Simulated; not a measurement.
Wanted: the native input for a run.

| Quantity | Value |
| --- | --- |
| Task | relaxation of cell and atoms |
| Functional | BLYP |
| Dispersion | D3(BJ) |
| Potentials or basis | built-in PAW |
| Cutoff | 420 eV (not typed: the program's choice for these potentials) |
| k mesh | 7 × 7 × 5 |
| Occupations | fermi-dirac, width 0.05 eV |
| Spin | no spin polarisation |

Crystal: Ta2O5.

```
Ta O
1.0
     3.67700    0.00000    0.00000
     0.00000    3.89700    0.00000
     0.00000    0.00000    6.21700
Ta O
2 5
Direct
  0.00000 0.00000 0.00000
  0.50000 0.00000 0.50000
  0.00000 0.50000 0.00000
  0.50000 0.00000 0.00000
  0.50000 0.50000 0.50000
  0.00000 0.00000 0.68100
  0.00000 0.00000 0.31900
```

These files were run (other wordings do the same):

input.yaml

```yaml
crystal:
  lattice:
    - [3.677, 0.0, 0.0]
    - [0.0, 3.897, 0.0]
    - [0.0, 0.0, 6.217]
  atoms:
    - { symbol: Ta, position: [0.0, 0.0, 0.0] }
    - { symbol: Ta, position: [0.5, 0.0, 0.5] }
    - { symbol: O, position: [0.0, 0.5, 0.0] }
    - { symbol: O, position: [0.5, 0.0, 0.0] }
    - { symbol: O, position: [0.5, 0.5, 0.5] }
    - { symbol: O, position: [0.0, 0.0, 0.681] }
    - { symbol: O, position: [0.0, 0.0, 0.319] }
hamiltonian:
  xc: blyp
  pseudopotentials: { kind: paw }
  dispersion: d3bj
kpoints:
  mp_grid: { grid: [7, 7, 5] }
scf:
  occupations: { method: fermi_dirac, width: 0.05 }
output:
  forces: true
  stress: true
  eigenvalues: true
relax:
  f_tol: 0.01
  max_steps: 40
  cell: { stress_tol: 0.05 }
```

Potentials or basis: built-in PAW.

Run with:

```bash
$ dft run input.yaml --threads 4 --pin off --max-ram 11264MiB --backend cpu --events-out ev --progress --plain --runs-dir out
```

Results of the run:

| Item | Value |
| --- | --- |
| Relaxed volume | 13.32 Å³/atom |
| Relaxed cell | a = 3.693 Å, b = 3.882 Å, c = 6.503 Å, α = 90.00°, β = 90.00°, γ = 90.00° |
| Space group after relaxing (to 0.05 Å) | Pmmm (No. 47) |
| Energy gained by relaxing | 30.9 meV/atom |
| Ionic steps | 9 |
| Pressure after relaxing | 0.0 GPa |
| Band gap on the k mesh | 0.45 eV, indirect (least direct gap 0.66 eV) |

Caveat: odd divisions of the mesh miss points on the zone boundary, where band edges often lie, so the gap on the mesh can be too wide; the plane-wave basis is chosen anew once the cell has moved, so the energies of steps on either side of that aren't comparable; the pressure holds a Pulay correction of +0.8 GPa for the finite cutoff; spin-orbit coupling is left out, which moves the levels of the heavy elements; the PAW data sets come from PBE, with cores solved anew for the run's functional, which leaves a small shift of forces and pressure.

It took 24 s on 4 threads of Arm Neoverse V2, with other jobs on the host, peak memory 0.47 GiB.
